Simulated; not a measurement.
# GdTiGe (P4/nmm): the equilibrium volume, part 2 of 3

At what volume is GdTiGe (P4/nmm) free of pressure?

DFT r²SCAN, scalar-relativistic, plane waves, PAW (the target; the first runs use scalar-relativistic PBE). Earlier steps stand in the parts before.

### Step 3. First run at r²SCAN

Contents of input.yaml:

```yaml
crystal:
  lattice:
    - [4.0701615388, 0.0, 0.0]
    - [0.0, 4.0701615388, 0.0]
    - [0.0, 0.0, 7.8011931801]
  atoms:
    - { symbol: Gd, position: [0.5, 0.0, 0.6527427349], spin: 7.0 }
    - { symbol: Gd, position: [0.0, 0.5, 0.3472572651], spin: 7.0 }
    - { symbol: Ti, position: [0.0, 0.0, 0.0] }
    - { symbol: Ti, position: [0.5, 0.5, 0.0] }
    - { symbol: Ge, position: [0.5, 0.0, 0.2358746989] }
    - { symbol: Ge, position: [0.0, 0.5, 0.7641253011] }
basis:
  ecutwfc: 500
  ecutrho_ratio: 4
kpoints:
  mp_grid: { grid: [8, 8, 4] }
hamiltonian:
  xc: r2scan
scf:
  occupations: { method: gaussian, width: 0.05 }
output:
  forces: true
  stress: true
  eigenvalues: true
  populations: true
magnetization:
  spin_polarized: true
relax:
  f_tol: 0.02
  max_steps: 40
  cell: { stress_tol: 0.2, fix: [volume] }
```

On the command line:

```console
$ dft run input.yaml --threads 4 --pin off --max-ram 8192MiB --backend cpu --events-out ev --progress --plain --runs-dir out
```

Log:

```text
Warning: RAYON_NUM_THREADS=4 ignored (pool sized by the plan → 4); use --threads N
Gd: projections on atomic orbitals take those of the free atom [Kr 4d10] 4f7 5s2 5p6 5d1 6s2, of charge +0.00 (hamiltonian.pseudopotentials.projection_atoms); the dataset's partial waves leave at most 2.5e-4 of an orbital's norm unspanned inside its sphere
Engine: dft, x86_64-unknown-linux-gnu
Pseudopotentials: kind: paw
Pseudopotential: Gd, paw, valence charge 18, recommended cutoff 500 eV (meta_gga), Gd.paw
Pseudopotential: Ti, paw, valence charge 12, recommended cutoff 500 eV (meta_gga), Ti.paw
Pseudopotential: Ge, paw, valence charge 14, recommended cutoff 500 eV (meta_gga), Ge.paw
Functional definition: r2SCAN
  parameter k0 = 0.174
  parameter k1 = 0.065
  parameter a1 = 4.9479
  exchange = r2scan_x(k0 = k0, k1 = k1, a1 = a1)
  correlation = r2scan_c
Crystal: 6 atoms, lattice volume = 129.236 Å³
Basis set: ecut = 500 eV, 3317 PW (Γ), exchange–correlation on 120×120×240 points (64 copies of the dense FFT grid, shifted against one another)
Bands: 62, of which v1, the nominal top of the filled ones, is band 44 counted from 1 (43 counted from 0)
Symmetry: 16 space group operations
Space group: P4/nmm (ITA 129), of the structure as read, at distance tolerance 5.1e-5 Å
Magnetic group: BNS 129.411 (UNI 1071), of the structure as read, at distance tolerance 5.1e-5 Å
k-points: 45 of 256
Non-local potential: Gd, projectors of the file, l = 0: 3, l = 1: 2, l = 2: 2, l = 3: 3
Non-local potential: Ti, projectors of the file, l = 0: 3, l = 1: 2, l = 2: 3, l = 3: 1
Non-local potential: Ge, projectors of the file, l = 0: 2, l = 1: 2, l = 2: 3, l = 3: 1
PAW form: soft (Blöchl's): semilocal exchange-correlation on the pseudo side does not see the compensation charge
PAW frozen core: Gd, regenerated for the run's functional (the file was generated under x = pbe(κ = 0.804, μ = 0.2195149727645171), c = pbe(β = 0.06672455060314922))
PAW frozen core: Ti, regenerated for the run's functional (the file was generated under x = pbe(κ = 0.804, μ = 0.2195149727645171), c = pbe(β = 0.06672455060314922))
PAW frozen core: Ge, regenerated for the run's functional (the file was generated under x = pbe(κ = 0.804, μ = 0.2195149727645171), c = pbe(β = 0.06672455060314922))
PAW one-centre angular grid: Gd, 2702 points (default); XC on 224 Gauss nodes
PAW one-centre angular grid: Ti, 590 points (default); XC on 160 Gauss nodes
PAW one-centre angular grid: Ge, 590 points (default); XC on 160 Gauss nodes
Initial density: superposition of atomic densities (chi_scale 0.1, normalization cell, long waves kept (reshape's long-wave potential 0.15 eV rms))
Starting moments: Σ|m| = 14 μB on 2 of 6 sites
Initial wavefunctions: pseudopotential atomic-orbital guess
Functional: x = r2scan, c = r2scan; τ floored in thin density (d = 2e-4 eV/Å³)
SCF iter   1: F=—  HF=-32311.503733 eV  |F-HF|=—  |Δ(HF+E_count)|=         —  Δρ=4.23e-2 (↑4.23e-2 ↓3.70e-2)  dr2=1.79e1  dr2_τ=1.05e-1  dr2_m=3.76e-1  M=14.370 μB ∫|m|=14.662 μB  β_m=1.00  ethr=3.10e-3  ⟨swp⟩=6.2  Hψ=22185  notcnv=0  defer=10
Mixer restart at iter 1: flushing history
preconditioner: auto → Kerker (q_TF=auto, 2.559 Å⁻¹)  [metal: Δε(μ)=0.004 eV  Ē_g=14.201 eV  σ=0.050 eV  W_gap=0.05  n_scr=38 (ndim 8)  ℏωp=26.9 eV  f_vac=0.000  D(μ)=9.35/eV (n_scr^D=116)]
spin=Collinear: Kerker preconditioning applied to the charge; magnetization (m = ρ↑ − ρ↓) channel mixes plain (no charge-response kernel on spin).
SCF iter   2: F=—  HF=-32310.303227 eV  |F-HF|=—  |Δ(HF+E_count)|=    1.20e0  Δρ=1.72e-2 (↑1.53e-2 ↓1.72e-2)  dr2=9.62e-1  dr2_τ=3.12e-2  dr2_m=4.42e-2  M=14.406 μB ∫|m|=15.203 μB  β_m=1.00  ethr=3.10e-3  ⟨swp⟩=3.3  Hψ=12326  notcnv=0  defer=473  κ⁻¹=1.0e0(r=1)
SCF iter   3: F=—  HF=-32310.648272 eV  |F-HF|=—  |Δ(HF+E_count)|=   3.45e-1  Δρ=1.38e-2 (↑1.13e-2 ↓1.38e-2)  dr2=5.57e-1  dr2_τ=2.91e-3  dr2_m=2.54e-2  M=14.307 μB ∫|m|=15.717 μB  β_m=1.00  ethr=1.09e-3  ⟨swp⟩=2.6  Hψ=7921  notcnv=0  defer=460  κ⁻¹=6.5e-3(r=2)
SCF iter   4: F=—  HF=-32311.231194 eV  |F-HF|=—  |Δ(HF+E_count)|=   5.83e-1  Δρ=7.96e-3 (↑6.68e-3 ↓7.96e-3)  dr2=2.54e-1  dr2_τ=1.42e-3  dr2_m=7.59e-3  M=13.956 μB ∫|m|=16.548 μB  β_m=1.00  ethr=6.32e-4  ⟨swp⟩=3.4  Hψ=10171  notcnv=0  defer=459  κ⁻¹=1.9e-3(r=3)
SCF iter   5: F=—  HF=-32311.992993 eV  |F-HF|=—  |Δ(HF+E_count)|=         —  Δρ=1.02e-2 (↑7.84e-3 ↓1.02e-2)  dr2=1.42e-1  dr2_τ=4.51e-3  dr2_m=7.75e-2  M=13.132 μB ∫|m|=17.596 μB  β_m=1.00  ethr=2.89e-4  ⟨swp⟩=2.6  Hψ=10743  notcnv=0  defer=488
Mixer restart at iter 5: flushing history
SCF iter   6: F=—  HF=-32311.766878 eV  |F-HF|=—  |Δ(HF+E_count)|=   2.26e-1  Δρ=1.95e-3 (↑1.79e-3 ↓1.95e-3)  dr2=2.03e-2  dr2_τ=4.16e-4  dr2_m=4.46e-4  M=13.159 μB ∫|m|=17.634 μB  β_m=1.00  ethr=5.68e-5  ⟨swp⟩=2.9  Hψ=11323  notcnv=0  defer=490
SCF iter   7: F=—  HF=-32311.771714 eV  |F-HF|=—  |Δ(HF+E_count)|=   4.84e-3  Δρ=1.34e-3 (↑1.34e-3 ↓1.23e-3)  dr2=1.05e-2  dr2_τ=4.43e-5  dr2_m=9.02e-5  M=13.157 μB ∫|m|=17.657 μB  β_m=1.00  ethr=2.30e-5  ⟨swp⟩=2.1  Hψ=7973  notcnv=0  defer=519  κ⁻¹=1.0e0(r=1)
SCF iter   8: F=—  HF=-32311.774389 eV  |F-HF|=—  |Δ(HF+E_count)|=   2.67e-3  Δρ=5.07e-4 (↑4.50e-4 ↓5.07e-4)  dr2=1.41e-3  dr2_τ=9.39e-6  dr2_m=3.86e-5  M=13.156 μB ∫|m|=17.690 μB  β_m=1.00  ethr=1.19e-5  ⟨swp⟩=2.0  Hψ=10461  notcnv=0  defer=519  κ⁻¹=4.0e-2(r=2)
SCF iter   9: F=—  HF=-32311.774669 eV  |F-HF|=—  |Δ(HF+E_count)|=   2.81e-4  Δρ=3.69e-4 (↑3.21e-4 ↓3.69e-4)  dr2=8.96e-4  dr2_τ=5.39e-6  dr2_m=1.35e-5  M=13.157 μB ∫|m|=17.686 μB  β_m=1.00  ethr=1.60e-6  ⟨swp⟩=2.1  Hψ=8611  notcnv=0  defer=519  κ⁻¹=5.9e-3(r=3)
SCF iter  10: F=—  HF=-32311.774789 eV  |F-HF|=—  |Δ(HF+E_count)|=   1.19e-4  Δρ=1.78e-4 (↑1.78e-4 ↓1.30e-4)  dr2=1.77e-4  dr2_τ=9.23e-7  dr2_m=1.33e-5  M=13.159 μB ∫|m|=17.669 μB  β_m=1.00  ethr=1.02e-6  ⟨swp⟩=2.0  Hψ=9948  notcnv=0  defer=519  κ⁻¹=9.0e-4(r=4)
SCF iter  11: F=—  HF=-32311.774904 eV  |F-HF|=—  |Δ(HF+E_count)|=   1.15e-4  Δρ=7.84e-5 (↑7.69e-5 ↓7.84e-5)  dr2=1.17e-5  dr2_τ=4.96e-7  dr2_m=3.36e-6  M=13.157 μB ∫|m|=17.672 μB  β_m=1.00  ethr=2.01e-7  ⟨swp⟩=2.1  Hψ=9316  notcnv=0  defer=519  κ⁻¹=1.7e-4(r=5)
SCF iter  12: F=—  HF=-32311.774918 eV  |F-HF|=—  |Δ(HF+E_count)|=   1.44e-5  Δρ=4.34e-5 (↑3.78e-5 ↓4.34e-5)  dr2=8.11e-6  dr2_τ=9.38e-8  dr2_m=1.59e-7  M=13.156 μB ∫|m|=17.676 μB  β_m=1.00  ethr=1.33e-8  ⟨swp⟩=2.1  Hψ=9488  notcnv=0  defer=519  κ⁻¹=1.1e-4(r=6)
SCF iter  13: F=—  HF=-32315.796768 eV  |F-HF|=—  |Δ(HF+E_count)|=         —  Δρ=6.00e-2 (↑5.92e-2 ↓6.00e-2)  dr2=3.40e-2  dr2_τ=2.22e-1  dr2_m=4.21e0  M=18.028 μB ∫|m|=18.166 μB  β_m=1.00  ethr=9.21e-9  ⟨swp⟩=2.0  Hψ=8128  notcnv=0  defer=519
Mixer restart at iter 13: flushing history
SCF iter  14: F=—  HF=-32311.629428 eV  |F-HF|=—  |Δ(HF+E_count)|=    4.17e0  Δρ=8.19e-3 (↑8.19e-3 ↓7.69e-3)  dr2=4.99e-3  dr2_τ=2.71e-3  dr2_m=7.40e-2  M=17.375 μB ∫|m|=17.724 μB  β_m=1.00  ethr=5.68e-5  ⟨swp⟩=4.1  Hψ=14282  notcnv=0  defer=514
SCF iter  15: F=—  HF=-32311.722368 eV  |F-HF|=—  |Δ(HF+E_count)|=   9.29e-2  Δρ=2.65e-3 (↑2.65e-3 ↓2.20e-3)  dr2=2.32e-3  dr2_τ=2.45e-4  dr2_m=6.32e-3  M=17.186 μB ∫|m|=17.619 μB  β_m=1.00  ethr=5.66e-6  ⟨swp⟩=3.3  Hψ=12683  notcnv=0  defer=452  κ⁻¹=1.0e0(r=1)
SCF iter  16: F=—  HF=-32311.721491 eV  |F-HF|=—  |Δ(HF+E_count)|=         —  Δρ=7.40e-4 (↑5.76e-4 ↓7.40e-4)  dr2=1.59e-3  dr2_τ=9.06e-6  dr2_m=6.91e-5  M=17.126 μB ∫|m|=17.588 μB  β_m=1.00  ethr=2.64e-6  ⟨swp⟩=2.9  Hψ=10906  notcnv=0  defer=452
Mixer restart at iter 16: flushing history
SCF iter  17: F=—  HF=-32311.721035 eV  |F-HF|=—  |Δ(HF+E_count)|=   4.56e-4  Δρ=5.36e-4 (↑4.58e-4 ↓5.36e-4)  dr2=1.08e-3  dr2_τ=5.60e-6  dr2_m=3.73e-5  M=17.142 μB ∫|m|=17.600 μB  β_m=1.00  ethr=1.81e-6  ⟨swp⟩=2.0  Hψ=9553  notcnv=0  defer=452  κ⁻¹=1.0e0(r=1)
SCF iter  18: F=—  HF=-32311.721194 eV  |F-HF|=—  |Δ(HF+E_count)|=   1.59e-4  Δρ=2.79e-4 (↑2.79e-4 ↓2.20e-4)  dr2=3.62e-4  dr2_τ=2.45e-6  dr2_m=3.55e-5  M=17.189 μB ∫|m|=17.642 μB  β_m=1.00  ethr=1.23e-6  ⟨swp⟩=2.0  Hψ=9810  notcnv=0  defer=452  κ⁻¹=2.7e-2(r=2)
SCF iter  19: F=—  HF=-32311.721373 eV  |F-HF|=—  |Δ(HF+E_count)|=         —  Δρ=1.27e-4 (↑1.27e-4 ↓1.03e-4)  dr2=7.80e-5  dr2_τ=3.67e-7  dr2_m=2.41e-6  M=17.226 μB ∫|m|=17.681 μB  ethr=4.12e-7  ⟨swp⟩=2.0  Hψ=9564  notcnv=0  defer=452
Mixer restart at iter 19: flushing history
SCF iter  20: F=—  HF=-32311.774919 eV  |F-HF|=—  |Δ(HF+E_count)|=         —  Δρ=2.56e-5 (↑2.50e-5 ↓2.56e-5)  dr2=3.80e-6  dr2_τ=2.79e-8  dr2_m=2.56e-8  M=13.156 μB ∫|m|=17.677 μB  β_m=1.00  ethr=9.21e-9  ⟨swp⟩=3.7  Hψ=9999  notcnv=0  defer=453
SCF iter  21: F=—  HF=-32311.774920 eV  |F-HF|=—  |Δ(HF+E_count)|=   7.04e-7  Δρ=1.98e-5 (↑1.98e-5 ↓1.97e-5)  dr2=2.35e-6  dr2_τ=1.55e-8  dr2_m=4.36e-9  M=13.156 μB ∫|m|=17.677 μB  β_m=1.00  ethr=4.31e-9  ⟨swp⟩=1.4  Hψ=6546  notcnv=0  defer=453  κ⁻¹=1.0e0(r=1)
SCF iter  22: F=—  HF=-32311.774921 eV  |F-HF|=—  |Δ(HF+E_count)|=   7.73e-7  Δρ=7.64e-6 (↑6.43e-6 ↓7.64e-6)  dr2=2.74e-7  dr2_τ=2.18e-9  dr2_m=8.99e-9  M=13.156 μB ∫|m|=17.678 μB  β_m=1.00  ethr=2.67e-9  ⟨swp⟩=2.0  Hψ=9375  notcnv=0  defer=453  κ⁻¹=2.4e-3(r=2)
SCF iter  23: F=—  HF=-32311.774921 eV  |F-HF|=—  |Δ(HF+E_count)|=   1.63e-7  Δρ=5.70e-6 (↑5.01e-6 ↓5.70e-6)  dr2=2.39e-7  dr2_τ=9.23e-10  dr2_m=8.87e-10  M=13.156 μB ∫|m|=17.677 μB  β_m=1.00  ethr=3.11e-10  ⟨swp⟩=2.0  Hψ=7183  notcnv=0  defer=453  κ⁻¹=1.1e-3(r=3)
SCF iter  24: F=—  HF=-32311.774921 eV  |F-HF|=—  |Δ(HF+E_count)|=   8.05e-8  Δρ=3.29e-6 (↑3.29e-6 ↓3.12e-6)  dr2=1.21e-7  dr2_τ=2.72e-10  dr2_m=1.42e-10  M=13.156 μB ∫|m|=17.677 μB  β_m=1.00  ethr=2.72e-10  ⟨swp⟩=2.0  Hψ=6264  notcnv=0  defer=453  κ⁻¹=7.3e-4(r=4)
SCF iter  25: F=-32311.774921 eV  HF=-32311.774921 eV  |F-HF|=1.12e-8  |Δ(HF+E_count)|=   1.92e-8  Δρ=1.32e-6 (↑1.31e-6 ↓1.32e-6)  dr2=1.47e-8  dr2_τ=8.69e-11  dr2_m=5.31e-10  M=13.156 μB ∫|m|=17.677 μB  ethr=1.14e-10  ⟨swp⟩=9.8  Hψ=26112  notcnv=0
SCF 1 converged in 25 iterations: F = -32311.774921 eV  dr2 = 1.47e-8
relax step   1: F+E_penalty+E_count = -32311.77492088 eV  Δ(F+E_penalty+E_count) = +0.000e0 eV  max|allowed force component| = 2.412e-1 eV/Å  Δτ_max = 0.0000 Å  P = -0.124 GPa  Ω = 129.236 Å³  fix = [volume]  reactions: volume -0.124 GPa  (25 SCF iters, dr2 threshold 1.00e-7 eV, accepted)
[... 22 lines left out ...]
relax step   2: F+E_penalty+E_count = -32311.76980280 eV  Δ(F+E_penalty+E_count) = +5.118e-3 eV  max|allowed force component| = 2.826e-1 eV/Å  Δτ_max = 0.0781 Å  P = -0.773 GPa  Ω = 129.236 Å³  energy of the carried Pulay correction = +6.033e-17 eV  fix = [volume]  (14 SCF iters, dr2 threshold 6.00e-7 eV, rejected (line search))
[... 26 lines left out ...]
relax step   3: F+E_penalty+E_count = -32311.78791982 eV  Δ(F+E_penalty+E_count) = -1.300e-2 eV  max|allowed force component| = 1.303e-2 eV/Å  Δτ_max = 0.0350 Å  P = -0.387 GPa  Ω = 129.236 Å³  energy of the carried Pulay correction = +4.022e-17 eV  fix = [volume]  reactions: volume -0.387 GPa  (19 SCF iters, accepted)
[... 25 lines left out ...]
relax step   4: F+E_penalty+E_count = -32311.78789276 eV  Δ(F+E_penalty+E_count) = +2.707e-5 eV  max|allowed force component| = 1.302e-2 eV/Å  Δτ_max = 0.0000 Å  P = -0.388 GPa  Ω = 129.236 Å³  fix = [volume]  reactions: volume -0.388 GPa  stress off target by 1.11e-1 GPa on what of the cell is left free  SCF on the basis re-selected at this cell (its energy is not comparable with the rows above)  (17 SCF iters)
basis re-selected at this cell: Δ(F+E_penalty+E_count) = +2.707e-5 eV, ΔP = -0.000 GPa vs the last step (what re-selecting the basis moved, of the pressure what is left beyond the Pulay correction that the steps carried, after the strain that the cell walked since its last selection, with what the two solves' SCF thresholds leave and, on support functions, any second-order correction that the steps lacked; it is no measure of the basis error at this ecutwfc). This SCF's stress stands 1.11e-1 GPa from its target on what of the cell is left free (relax.cell.stress_tol is 2.00e-1 GPa) and its largest allowed force component is 1.30e-2 eV/Å (relax.f_tol is 2.00e-2 eV/Å): within both
SCF converged after 17 iterations
Stability not checked: this state was not tested for a lower state beside it, because the mixer in use, unlike msr1, does not test its closes by its own steps (another_mixer; see scf.mixing.algorithm and scf.lower_state_search)
Magnetization: 13.1760 μB (50.5880 up, 37.4120 down)
Absolute magnetization: 17.7920 μB (∫|ρ↑−ρ↓|, with the PAW one-centre terms)
Spin contamination: 2.0105 ħ² per cell (⟨S²⟩ above its minimum at these occupations)
Per-site moments (μB) at R_I (Å): [(7.252624015899542, 1.241339675659455), (7.252624015899543, 1.241339675659455), (-0.8567153124033172, 1.1311974791854171), (-0.8567153124033171, 1.1311974791854171), (-0.03535178867195869, 1.1311974791854171), (-0.03535178867195941, 1.1311974791854171)]
Free energy (F): -32311.787893 eV
Harris-Foulkes:  -32311.787893 eV  (|F-HF|=8.80e-10)
Internal energy: -32311.786149 eV  (E = F + TS)
E sigma→0 (E₀):  -32311.787021 eV
Entropy (-TS):   -0.001744 eV (-0.291 meV/atom)
Fermi energy:    12.799495 eV
--- Per-component energies (eV) ---
  E_band       = -578.257692
  E_kinetic    = 1578.931046
  E_local      = -10023.317088  (includes V_loc(G=0)·N_el)
  E_nonlocal   = 1422.108606
  E_hartree    = 4281.006268
  E_xc         = -779.937287
  E_vxc        = -973.642931  (∫ρ·V_xc dr)
  E_paw        = -19117.086337  (= ΣΔE_a)
  E_vpaw       = -1200.988702  (= ΣTr[D̂ρ^β])
  E_aug_tail   = 0.000211  (compensation charges beyond the density's cutoff)
  E_vtau       = 56.639337  (kinetic-family band-sum trace: ∫τ·v_τ [+ j·A + Jᵃ·Aᵃ] dr)
  E_ewald      = -9671.491772
  E_core_change = -1.999795  (= ΣΔE_core)
  E_smearing   = -0.001744  (= −TS)
  E_closure    = 0.000000  (closes the sum)
  Σ components = -32311.787893   (vs F -32311.787893, Δ=0.00e0)
--- Forces (eV/Å), atoms counted from 1 ---
  atom   1  Gd     0.00000000     0.00000000     0.01302158
  atom   2  Gd    -0.00000000     0.00000000    -0.01302158
  atom   3  Ti     0.00000000     0.00000000     0.00000000
  atom   4  Ti    -0.00000000     0.00000000    -0.00000000
  atom   5  Ge     0.00000000     0.00000000     0.01270714
  atom   6  Ge    -0.00000000     0.00000000    -0.01270714
  max |Σ_I F_I| component: 1.39e-17 eV/Å
--- Stress (GPa, compression-positive) ---
       -0.332112      -0.000000       0.000000
       -0.000000      -0.332112      -0.000000
        0.000000      -0.000000      -0.498330
  P = ⅓ Tr σ = -0.3875 GPa (-3.875 kbar)
--- Band table (eV; the first three rows and the last of 90) ---
  k-point 0 ↑: bands = ["-45.6865", "-45.5940", "-33.8277", "-33.7950", "-20.9887", "-20.9887", "-20.9287", "-20.8245", "-20.6536", "-20.6536", "-11.2093", "-11.2034", "-11.2034", "-11.1970", "-11.1970", "-11.1925", "-11.1921", "-11.1906", "-11.1871", "-11.1811", "-10.6276", "-10.5952", "-10.5952", "-10.4664", "-10.4664", "-10.4564", "3.0906", "4.0903", "7.6851", "7.6981", "7.6981", "7.7145", "7.7145", "7.7165", "7.7370", "7.7453", "7.7494", "7.7658", "7.7658", "7.7670", "7.7670", "7.7760", "8.4893", "10.3051", "11.3401", "11.3401", "11.4936", "11.6827", "12.8415", "12.8415", "12.9267", "13.3366", "13.6173", "14.4714", "14.4714", "14.9664", "15.3895", "15.6258", "16.0175", "16.0175", "16.4072", "16.4160"]
[... 3 lines left out ...]
--- Relaxed structure (3 steps of the walk, 2 accepted, 1 SCFs on fresh bases) ---
  F+E_penalty+E_count = -32311.78789276 eV   max|allowed force component| = 1.302e-2 eV/Å   (the final SCF, on the basis selected at the relaxed cell)
  cell:  # Å, volume = 129.2362 Å³
    - [4.051649023317316, 1.5504485415995835e-34, 0.0]
    - [1.5504485415995835e-34, 4.051649023317316, 0.0]
    - [0.0, 0.0, 7.872645393748683]
  atoms:
    - { symbol: Gd, position: [0.49999999999999994, -6.161232810660651e-38, 0.6482533482901459] }
    - { symbol: Gd, position: [-2.6727647100921956e-51, 0.49999999999999994, 0.35174665170985403] }
    - { symbol: Ti, position: [1.4786958745584695e-36, 1.2322465621320579e-37, -3.706107164055149e-20] }
    - { symbol: Ti, position: [0.49999999999999994, 0.49999999999999994, -3.706107164055149e-20] }
    - { symbol: Ge, position: [0.49999999999999994, -6.161232810660651e-38, 0.23477545906529915] }
    - { symbol: Ge, position: [-1.4786958745584733e-36, 0.49999999999999994, 0.7652245409347008] }
--- Löwdin populations: 6 sites ---
  site symbol       q [e]    m [muB]
     0     Gd     17.7073     7.7248
     1     Gd     17.7073     7.7248
     2     Ti     11.3933    -1.0938
     3     Ti     11.3933    -1.0938
     4     Ge     14.7216    -0.0464
     5     Ge     14.7216    -0.0464
  spilling = 0.004040 (of n_electrons = 88.000000)
```

It took 2.2 min on 4 threads of Intel Xeon Platinum 8488C (Sapphire Rapids), shared host; peak memory 1.6 GiB.

How the relaxation went:

| step | energy from step 1 (meV/atom) | largest force component (eV/Å) | pressure (GPa) | volume (Å³/atom) |
| --- | --- | --- | --- | --- |
| 1 | 0.0 | 0.241 | -0.12 | 21.539 |
| 2 | 0.9 | 0.283 | -0.77 | 21.539 |
| 3 | -2.2 | 0.013 | -0.39 | 21.539 |
| 4 | -2.2 | 0.013 | -0.39 | 21.539 |

Step 1 is the start. Step 2 was tried and not accepted. Step 4 repeats the geometry before it on a plane-wave basis chosen anew for the final cell, which leaves the energy as it was.

Result: volume 21.539 Å³/atom, pressure -0.39 GPa, metallic, moments in the atoms' spheres Gd 7.25; Ti -0.86 μB.

(Continued in part 3 of 3.)
